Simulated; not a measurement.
# Straining SnAs

Method: DFT r2SCAN, scalar-relativistic, plane waves, PAW. Run with 500 eV cutoff, 14×14×10 k-mesh, Gaussian smearing of 0.10 eV, no spin polarisation.

The relaxed crystal:

```yaml
crystal:
  lattice:
    - [2.87426, 2.87426, 0.00000]
    - [-2.87426, 2.87426, 0.00000]
    - [0.00000, 0.00000, 5.74852]
  atoms:
    - { symbol: Sn, position: [0.00000, 0.00000, 0.00000] }
    - { symbol: Sn, position: [0.50000, 0.50000, 0.50000] }
    - { symbol: As, position: [0.50000, 0.50000, 0.00000] }
    - { symbol: As, position: [0.00000, 0.00000, 0.50000] }
```

Deformation: shear that moves c along a by the strain times its height over the a-b plane, the cell held and the atoms relaxed, all within the symmetry that the strain leaves. Energies are extrapolated to zero smearing.

```csv
strain (%),ΔE (meV/atom),a (Å),b (Å),c (Å)
+0.0,0.0,4.065,4.065,5.749
+1.5,0.6,4.065,4.065,5.749
+3.0,2.3,4.065,4.065,5.751
+4.5,5.1,4.065,4.065,5.754
+6.0,9.0,4.065,4.065,5.759
+9.0,20.1,4.065,4.065,5.772
```

(1) What stiffness (1/V) d²E/dε² at zero strain does a cubic fit over all points give?

## Answers

(1) A cubic fit gives (1/V) d²E/dε² = 35 GPa at zero strain (the shear constant for this plane and direction).

Cost: 6 runs of about 16 core-minutes in all, on Arm Neoverse V2 (shared hosts).